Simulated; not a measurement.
## BiO under changes of volume

One of the cells (21.630 Å³/atom); the others are scaled copies at fixed shape and fractional positions:

```
CELL_PARAMETERS angstrom
1.99990 1.15464 3.12233
-1.99990 1.15464 3.12233
0.00000 -2.30928 3.12233
ATOMIC_POSITIONS crystal
Bi 0.00727 0.00727 0.00727
O 0.26773 0.26773 0.26773
```

The cell comes from a database or a generator and needn't be the stable form of this composition.

```yaml
Program: an electronic-structure code
Functional: LDA
Potentials_or_basis: built-in PAW
Cutoff: "420 eV (not typed: the program's choice for these potentials)"
k_mesh: 8 × 8 × 8
Occupations: fermi-dirac, width 0.05 eV
Spin: no spin polarisation
```

| volume (Å³/atom) | energy over the lowest point (meV/atom) | pressure (GPa) | largest force (eV/Å) |
| --- | --- | --- | --- |
| 20.332 | 0.00 | 0.0 | 0.016 |
| 20.765 | 2.52 | -1.9 | 0.026 |
| 21.197 | ? | ? | ? |
| 21.630 | 21.58 | -5.1 | 0.044 |
| 22.063 | 37.07 | -6.4 | 0.052 |
| 22.495 | 55.97 | -7.6 | 0.060 |
| 22.928 | 77.89 | -8.6 | 0.067 |

Task: What does the run at 21.197 Å³/atom give?

Result: Energy over the lowest point 9.95 meV/atom; pressure -3.6 GPa; largest force 0.035 eV/Å.

Worked out: A Birch-Murnaghan fit of order 3 (a polynomial in V^(-2/3)) to the other rows has its minimum at 20.34 Å³/atom with B0 = V·E''(V) = 95 GPa and B' = 4.6 at fixed shape and positions, which overstates the stiffness. It gives 9.88 meV/atom at 21.197 Å³/atom, against the run's 9.95, and -dE/dV = -3.6 GPa, against -3.6.

Energies are extrapolated to zero smearing.

Caveats: an odd number of electrons without spin polarisation forces a metal; a magnetic or distorted state may lie lower; the PAW data sets come from PBE, with cores solved anew for the run's functional, which leaves a small shift of forces and pressure.

Run times: 7 timed runs behind this (LDA single point; inputs of 2 atoms) took 3.3 to 5.1 s of wall time each (median 3.8 s), on 2 threads of Intel Xeon at 2.5 GHz (Skylake/Cascade Lake). Launch command: `dft run input.yaml --threads 2 --pin off --max-ram 5632MiB --backend cpu --events-out ev --progress --plain --runs-dir out`. The hosts were shared with other jobs. The program was a development build.
